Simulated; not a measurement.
# CO2 (I-42d): a series of runs, part 2 of 2

Earlier steps stand in the parts before.

## (4) Relaxation of cell and atoms, PBEsol, target pressure 20 GPa, at which the enthalpy is minimised

File input.yaml:

```yaml
crystal:
  lattice:
    - [-1.974727, 1.974727, 3.014058]
    - [1.974727, -1.974727, 3.014058]
    - [1.974727, 1.974727, -3.014058]
  atoms:
    - { symbol: O, position: [0.875, 0.959798, 0.584798] }
    - { symbol: O, position: [0.375, 0.290202, 0.415202] }
    - { symbol: O, position: [0.040202, 0.625, 0.915202] }
    - { symbol: O, position: [0.709798, 0.125, 0.084798] }
    - { symbol: C, position: [0.0, 0.0, 0.0] }
    - { symbol: C, position: [0.75, 0.25, 0.5] }
hamiltonian:
  xc: pbesol
  pseudopotentials: { kind: paw }
kpoints:
  mp_grid: { grid: [9, 9, 9] }
scf:
  occupations: { method: fermi_dirac, width: 0.05 }
output:
  forces: true
  stress: true
  eigenvalues: true
relax:
  f_tol: 0.01
  max_steps: 40
  cell: { stress_tol: 0.05, p_target: 20.0 }
```

Potentials or basis: built-in PAW.

Launch:

```console
$ dft run input.yaml --threads 2 --pin off --max-ram 5632MiB --backend cpu --events-out ev --progress --plain --runs-dir out
```

What it wrote:

```text
Warning: RAYON_NUM_THREADS=2 ignored (pool sized by the plan → 2); use --threads N
Engine: dft, x86_64-unknown-linux-gnu
Pseudopotentials: kind: paw
Pseudopotential: O, paw, valence charge 6, recommended cutoff 420 eV (normal), O.paw
Pseudopotential: C, paw, valence charge 4, recommended cutoff 420 eV (normal), C.paw
Functional definition: PBEsol
  exchange = pbesol_x
  correlation = pbesol_c
Crystal: 6 atoms, lattice volume = 47.014 Å³
Basis set: ecut = 420 eV, 919 PW (Γ), exchange–correlation on 60×60×60 points (8 copies of the dense FFT grid, shifted against one another)
Bands: 22, of which v1, the nominal top of the filled ones, is band 16 counted from 1 (15 counted from 0)
Symmetry: 8 space group operations
Space group: I-42d (ITA 122), of the structure as read, at distance tolerance 3.6e-5 Å
k-points: 75 of 729 (time reversal used)
Non-local potential: O, projectors of the file, l = 0: 2, l = 1: 2, l = 2: 1
Non-local potential: C, projectors of the file, l = 0: 2, l = 1: 2, l = 2: 1
PAW form: soft (Blöchl's): semilocal exchange-correlation on the pseudo side does not see the compensation charge
PAW frozen core: O, regenerated for the run's functional, and the local potential with it (the file was generated under x = pbe(κ = 0.804, μ = 0.2195149727645171), c = pbe(β = 0.06672455060314922))
PAW frozen core: C, regenerated for the run's functional, and the local potential with it (the file was generated under x = pbe(κ = 0.804, μ = 0.2195149727645171), c = pbe(β = 0.06672455060314922))
PAW one-centre angular grid: O, 110 points (default); XC on 64 Gauss nodes
PAW one-centre angular grid: C, 110 points (default); XC on 64 Gauss nodes
Initial density: superposition of atomic densities (neutral atoms: chi_scale 0, normalization atom), corrected by the library's trained network
Initial wavefunctions: pseudopotential atomic-orbital guess
Functional: x = pbesol(κ = 0.804, μ = 0.12345679012345678), c = pbesol(β = 0.046)
SCF iter   1: F=—  HF=-2732.668335 eV  |F-HF|=—  |Δ(HF+E_count)|=         —  Δρ=1.00e-2  dr2=3.16e-2  ethr=1.77e-3  ⟨swp⟩=6.0  Hψ=7370  notcnv=0
preconditioner: auto → none  [insulator: Δε(μ)=7.554 eV  Ē_g=18.825 eV  σ=0.050 eV  W_gap=1.00  n_scr=14 (ndim 8)  ℏωp=30.6 eV  f_vac=0.039  D(μ)=0.00/eV (n_scr^D=0)  ε∞_Penn≈3.6]
SCF iter   2: F=—  HF=-2732.659048 eV  |F-HF|=—  |Δ(HF+E_count)|=   9.29e-3  Δρ=2.59e-3  dr2=1.86e-3  ethr=9.86e-5  ⟨swp⟩=2.9  Hψ=3685  notcnv=0  defer=147
SCF iter   3: F=—  HF=-2732.659017 eV  |F-HF|=—  |Δ(HF+E_count)|=   3.05e-5  Δρ=1.18e-3  dr2=3.11e-4  ethr=5.80e-6  ⟨swp⟩=2.6  Hψ=2921  notcnv=0  defer=147
SCF iter   4: F=—  HF=-2732.659046 eV  |F-HF|=—  |Δ(HF+E_count)|=   2.89e-5  Δρ=4.28e-4  dr2=1.65e-5  ethr=9.71e-7  ⟨swp⟩=2.1  Hψ=2493  notcnv=0  defer=147
SCF iter   5: F=—  HF=-2732.659084 eV  |F-HF|=—  |Δ(HF+E_count)|=   3.79e-5  Δρ=3.43e-5  dr2=1.59e-7  ethr=5.16e-8  ⟨swp⟩=2.8  Hψ=3010  notcnv=0  defer=147
[... 111 lines left out ...]
  E_xc         = -386.080417
  E_vxc        = -491.827005  (∫ρ·V_xc dr)
  E_paw        = -802.611150  (= ΣΔE_a)
  E_vpaw       = -159.402214  (= ΣTr[D̂ρ^β])
  E_aug_tail   = 0.010092  (compensation charges beyond the density's cutoff)
  E_ewald      = -1628.551007
  E_core_change = 0.183353  (= ΣΔE_core)
  E_smearing   = -0.000000  (= −TS)
  E_closure    = -0.000000  (closes the sum)
  Σ components = -2732.408749   (vs F -2732.408749, Δ=0.00e0)
--- Forces (eV/Å), atoms counted from 1 ---
  atom   1  O     -0.00124732     0.00000000    -0.00000000
  atom   2  O      0.00124732     0.00000000     0.00000000
  atom   3  O     -0.00000000     0.00124732     0.00000000
  atom   4  O      0.00000000    -0.00124732    -0.00000000
  atom   5  C     -0.00000000     0.00000000     0.00000000
  atom   6  C     -0.00000000    -0.00000000     0.00000000
  max |Σ_I F_I| component: 6.59e-17 eV/Å
--- Stress (GPa, compression-positive) ---
       19.959456      -0.000000       0.000000
        0.000000      19.959456      -0.000000
        0.000000      -0.000000      19.990378
  P = ⅓ Tr σ = 19.9698 GPa (199.698 kbar)
--- Band table (eV; the first three rows and the last of 75) ---
  k-point 0: bands = ["-17.9392", "-12.1854", "-12.1854", "-11.4877", "-7.6104", "-3.1294", "-3.1294", "-1.7528", "1.9715", "2.4985", "3.9781", "5.3058", "5.3058", "6.3486", "6.3486", "6.7670", "14.6455", "17.2146", "17.2146", "17.5651", "19.4544", "20.3057"]
  k-point 1: bands = ["-17.8076", "-12.5041", "-12.2391", "-11.5673", "-7.3299", "-3.3489", "-2.9530", "-1.5444", "1.7989", "2.7838", "4.1418", "5.3481", "5.3985", "5.9742", "6.2675", "6.5606", "14.9286", "17.2118", "17.2670", "17.8475", "19.5244", "20.3251"]
  k-point 2: bands = ["-17.4222", "-13.2455", "-12.3626", "-11.8094", "-6.6665", "-3.7943", "-2.4780", "-1.1234", "1.4130", "3.4282", "4.5410", "4.6547", "5.6845", "5.8026", "6.0883", "6.2239", "15.4994", "17.1996", "17.5962", "18.0881", "19.6095", "20.0952"]
  k-point 74: bands = ["-15.7277", "-15.6016", "-12.5808", "-12.5022", "-3.8322", "-3.5634", "-1.6917", "-1.5696", "2.5969", "3.0144", "3.2917", "3.9442", "4.2589", "4.7614", "6.8360", "6.9596", "15.8013", "16.0487", "18.3400", "18.4553", "19.0184", "19.1750"]
--- Relaxed structure (8 steps of the walk, 8 accepted, 2 SCFs on fresh bases) ---
  F+E_penalty+E_count = -2732.40874890 eV   max|allowed force component| = 1.247e-3 eV/Å   (the final SCF, on the basis selected at the relaxed cell)
  cell:  # Å, volume = 40.6817 Å³
    - [-1.858250534365268, 1.858250534365268, 2.9453091064748045]
    - [1.858250534365268, -1.858250534365268, 2.9453091064748045]
    - [1.858250534365268, 1.858250534365268, -2.9453091064748045]
  atoms:
    - { symbol: O, position: [0.875, 0.9380988176649794, 0.5630988176649794] }
    - { symbol: O, position: [0.375, 0.3119011823350206, 0.4369011823350207] }
    - { symbol: O, position: [0.06190118233502062, 0.6249999999999999, 0.9369011823350205] }
    - { symbol: O, position: [0.6880988176649794, 0.125, 0.06309881766497932] }
    - { symbol: C, position: [5.827820407594793e-19, 5.930765223430601e-19, 1.1758585631025395e-18] }
    - { symbol: C, position: [0.7500000000000001, 0.24999999999999994, 0.5000000000000001] }
```

Run time: 36 s. Hardware: 2 threads of AMD EPYC 7R43 (Zen 3), shared host; peak memory 0.42 GiB.

Results:

* Free energy: -2732.4087 eV
* Relaxed volume: 6.78 Å³/atom
* Relaxed cell: a = 3.947 Å, b = 3.947 Å, c = 3.947 Å, α = 123.83°, β = 123.83°, γ = 83.48°
* Space group after relaxing (to 0.05 Å): I-42d (No. 122)
* Energy change on relaxing (the enthalpy is what falls): +41.7 meV/atom
* Ionic steps: 10
* Pressure after relaxing: 20.0 GPa
* Band gap on the k mesh: 7.64 eV, indirect (least direct gap 7.88 eV)

Step by step:
| step | energy change (eV) | largest force (eV/Å) | volume (Å³) |
| --- | --- | --- | --- |
| 1 | 0.0000 | 0.2141 | 47.01 |
| 2 | 0.1234 | 0.0643 | 41.62 |
| 3 | 0.2128 | 0.0130 | 40.78 |
| 4 | 0.1985 | 0.0091 | 40.90 |
| 5 | 0.1994 | 0.0156 | 40.89 |
| 6 | 0.1989 | 0.0048 | 40.90 |
| 7 | 0.1990 | 0.0001 | 40.90 |
| 8 | 0.2244 | 0.0010 | 40.90 |
| 9 | 0.2486 | 0.0014 | 40.68 |
| 10 | 0.2503 | 0.0012 | 40.68 |

Final structure:
```
O C
1.0
    -1.85825    1.85825    2.94531
     1.85825   -1.85825    2.94531
     1.85825    1.85825   -2.94531
O C
4 2
Direct
  0.87500 0.93810 0.56310
  0.37500 0.31190 0.43690
  0.06190 0.62500 0.93690
  0.68810 0.12500 0.06310
  0.00000 0.00000 0.00000
  0.75000 0.25000 0.50000
```

Caveat: odd divisions of the mesh miss points on the zone boundary, where band edges often lie, so the gap on the mesh can be too wide; the plane-wave basis is chosen anew once the cell has moved, so the energies of steps on either side of that aren't comparable; the pressure holds a Pulay correction of +1.4 GPa for the finite cutoff; the PAW data sets come from PBE, with cores solved anew for the run's functional, which leaves a small shift of forces and pressure. A k mesh can miss the band edges.

## (5) Relaxation of cell and atoms, PBEsol, target pressure 30 GPa, at which the enthalpy is minimised

input.yaml, as its differences from that of step 4:

```diff
@@ -23,2 +23,6 @@
   eigenvalues: true
+  write_density: true
+  write_potential: true
+  elf: true
+  volumetric_format: npy
 relax:
@@ -26,2 +30,2 @@
   max_steps: 40
-  cell: { stress_tol: 0.05, p_target: 20.0 }
+  cell: { stress_tol: 0.05, p_target: 30.0 }
```

Launch:

```console
$ dft run input.yaml --threads 2 --pin off --max-ram 5632MiB --backend cpu --events-out ev --progress --plain --runs-dir out
```

Wall time 47 s (2 threads of AMD EPYC 7R43 (Zen 3), shared host); peak memory 0.44 GiB.

Results (log left out):

```yaml
Free_energy: -2732.1387 eV
Relaxed_volume: 6.49 Å³/atom
Relaxed_cell: a = 3.911 Å, b = 3.911 Å, c = 3.911 Å, α = 124.61°, β = 124.61°, γ = 82.18°
Space_group_after_relaxing_to_0.05_Å: I-42d (No. 122)
Energy_change_on_relaxing_the_enthalpy_is_what_falls: +86.7 meV/atom
Ionic_steps: 12
Pressure_after_relaxing: 30.0 GPa
Band_gap_on_the_k_mesh: 7.51 eV, indirect (least direct gap 7.75 eV)
```

The path:
```
step  energy change (eV)  largest force (eV/Å)  volume (Å³)
   1              0.0000                0.2141        47.01
   2              0.1770                0.0532        41.11
   3              0.5166                0.0535        38.84
   4              0.4468                0.0089        39.20
   5              0.4590                0.0113        39.12
   6              0.4543                0.0022        39.15
   7              0.4816                0.0020        39.15
   8              0.5182                0.0007        38.94
   9              0.5166                0.0001        38.95
  10              0.5183                0.0001        38.95
  11              0.5202                0.0000        38.94
  12              0.5203                0.0000        38.94
```

Final structure:
```
O C
1.0
    -1.81735    1.81735    2.94739
     1.81735   -1.81735    2.94739
     1.81735    1.81735   -2.94739
O C
4 2
Cartesian
  1.1102 0.9087 3.6842
  0.7071 0.9087 0.7368
  2.7260 0.7071 -0.7368
  -0.9087 1.1102 2.2105
  0.0000 0.0000 0.0000
  0.0000 1.8173 1.4737
```

Levels at points of the mesh, in eV from the valence-band top:
```csv
k point,band 12,band 13,band 14,band 15,band 16,band 17,band 18,band 19,band 20,band 21
"(0.00, 0.00, 0.00)",-1.93,-1.93,-0.61,-0.61,-0.24,7.51,10.37,10.37,10.91,12.39
```

Caveat: the volume moved by over 15 %; odd divisions of the mesh miss points on the zone boundary, where band edges often lie, so the gap on the mesh can be too wide; the plane-wave basis is chosen anew once the cell has moved, so the energies of steps on either side of that aren't comparable; the pressure holds a Pulay correction of +1.5 GPa for the finite cutoff; the PAW data sets come from PBE, with cores solved anew for the run's functional, which leaves a small shift of forces and pressure. A k mesh can miss the band edges.

## (6) The runs side by side

```csv
cell,target pressure (GPa),gap on the mesh (eV),pressure (GPa)
relaxed to 5 GPa,5,7.69,5.0
relaxed to 10 GPa,10,7.69,10.0
relaxed to 20 GPa,20,7.64,20.0
relaxed to 30 GPa,30,7.51,30.0
```

Alike in all rows: task relaxation of cell and atoms; level PBEsol; potentials or basis built-in PAW; no spin polarisation; k mesh 9 × 9 × 9; cutoff (eV) 420; smearing fermi-dirac 0.05 eV.

Caveats: odd divisions of the mesh miss points on the zone boundary, where band edges often lie, so the gap on the mesh can be too wide; the plane-wave basis is chosen anew once the cell has moved, so the energies of steps on either side of that aren't comparable; the PAW data sets come from PBE, with cores solved anew for the run's functional, which leaves a small shift of forces and pressure; the volume moved by over 15 % (some runs).

Total energies depend on the potentials used, so only differences within one code and one set of settings carry meaning.
